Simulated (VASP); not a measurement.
The system is VO2.

```
V O
1.0
     2.51207   -1.53360    0.00000
     2.51207    1.53360    0.00000
    -1.55291    0.00000    4.80323
V O
1 2
Cartesian
  0.0277 -0.0113 0.0011
  0.0961 -0.0270 3.8433
  3.4110 0.0013 0.9523
```

The cell comes from a database or a generator and needn't be the stable form of this composition.

The cell isn't the ideal one: atoms moved at random, drawn with an rms of 0.02 Å.

```yaml
Program: VASP 6.6.1
Task: relaxation of the atoms
Functional: vdW-DF
Potentials_or_basis: VASP PAW PBE potentials, release 64 (V_sv, O)
Cutoff: 520 eV
k_mesh: 7 × 7 × 5
Occupations: gaussian, width 0.01 eV
Spin: collinear spin, ferromagnetic start
Starting_moments: "[2.0, 0.0, 0.0] μB"
Fixed_moment: 4 μB
```

At the start: pressure 30.5 GPa; volume 12.34 Å³/atom.

Problem. Where does the relaxation end?

Solution. Over 12 steps the energy falls by 150.4 meV/atom; space group C2/m (No. 12, to 0.05 Å); moment 4.00 μB per cell.

Step by step:
```
step  energy change (eV)  largest force (eV/Å)  pressure (GPa)
   1              0.0000                2.4496           30.46
   2             -0.3657                0.9999           18.05
   3             -0.4497                0.1403           10.88
   4             -0.4507                0.0769           10.20
   5             -0.4507                0.0851            9.88
   6             -0.4511                0.0502            9.86
   7             -0.4512                0.0373            9.85
   8             -0.4512                0.0367            9.85
   9             -0.4513                0.0204            9.97
  10             -0.4513                0.0127           10.07
  11             -0.4513                0.0184           10.06
  12             -0.4513                0.0085           10.03
```

Final structure:
```xyz
3
Lattice="2.5121 -1.5336 0.0000 2.5121 1.5336 0.0000 -1.5529 0.0000 4.8032" Properties=species:S:1:pos:R:3 pbc="T T T"
V     0.0277   -0.0113    0.0011
O     0.2319   -0.0113    3.6873
O     3.2961   -0.0113    1.1151
```

Caveat: the moment is held away from its start; the PAW data sets were made with another functional, which shifts forces and pressure a little; the total moment is fixed, so each spin has its own Fermi level.

Run time: the vdW-DF relaxation behind this (3 atoms in its input) took 17 min (wall time) on one MPI rank of Intel Xeon Platinum 8259CL (Skylake/Cascade Lake). Launch command: `mpirun -np 1 vasp_std > vasp.out`. The host was shared, so the time is rough.
